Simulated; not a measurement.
# MnI2 under changes of volume

One of the cells (34.071 Å³/atom); the others are scaled copies at fixed shape and fractional positions:

```xyz
3
Lattice="4.1600 0.0000 0.0000 -2.0800 3.6027 0.0000 0.0000 0.0000 6.8200" Properties=species:S:1:pos:R:3 pbc="T T T"
I     2.0800    1.2009    5.1150
I     0.0000    2.4018    1.7050
Mn    0.0000    0.0000    0.0000
```

| Property | Result |
| --- | --- |
| Program | unnamed code |
| Functional | PBEsol |
| Potentials or basis | built-in PAW |
| Cutoff | 420 eV (not typed: the program's choice for these potentials) |
| k mesh | 7 × 7 × 4 |
| Occupations | fermi-dirac, width 0.05 eV |
| Spin | collinear spin, ferromagnetic start |
| Starting moments | [0.0, 0.0, 4.0] μB |

```tsv
volume (Å³/atom)	energy over the lowest point (meV/atom)	pressure (GPa)	gap on the mesh (eV)	largest force (eV/Å)
32.026	0.00	-0.6	0.89	0.261
32.708	4.27	-1.3	0.97	0.359
33.389	11.29	-2.0	1.05	0.450
34.071	20.78	-2.5	1.12	0.533
34.752	32.44	-3.0	1.18	0.609
35.433	46.02	-3.4	1.24	0.680
36.115	?	?	?	?
```

What does the run at 36.115 Å³/atom give?

Energy over the lowest point 61.30 meV/atom; pressure -3.8 GPa; gap on the mesh 1.29 eV; largest force 0.745 eV/Å.

Worked out: A Birch-Murnaghan fit of order 3 (a polynomial in V^(-2/3)) to the other rows has its minimum at 31.45 Å³/atom, just outside them, with B0 = V·E''(V) = 37 GPa and B' = 4.5 at fixed shape and positions, which overstates the stiffness. It gives 61.34 meV/atom at 36.115 Å³/atom, against the run's 61.30, and -dE/dV = -3.8 GPa, against -3.8. A straight line through the other rows of the gap, of slope 3.47 eV per unit of ln V, extrapolates to 1.31 eV, against the run's 1.29.

Energies are extrapolated to zero smearing.

Caveats: odd divisions of the mesh miss points on the zone boundary, where band edges often lie, so the gap on the mesh can be too wide; spin-orbit coupling is left out, which moves the levels of the heavy elements; the cell's inner coordinates are idealised or old, which leaves forces on the atoms; this functional lacks dispersion, which binds the layers, so the pressure and a relaxed spacing across them are unreliable; the PAW data sets come from PBE, with cores solved anew for the run's functional, which leaves a small shift of forces and pressure.

A mesh can miss the band edges.

Cost: 7 timed runs behind this (PBEsol single point; inputs of 3 atoms) took 7.8 to 11 s of wall time each (median 9.5 s), on 2 threads of Intel Xeon at 2.7 GHz. Launch command: `dft run input.yaml --threads 2 --pin off --max-ram 5632MiB --backend cpu --events-out ev --progress --plain --runs-dir out`. The hosts were shared with other jobs. The program was a development build.
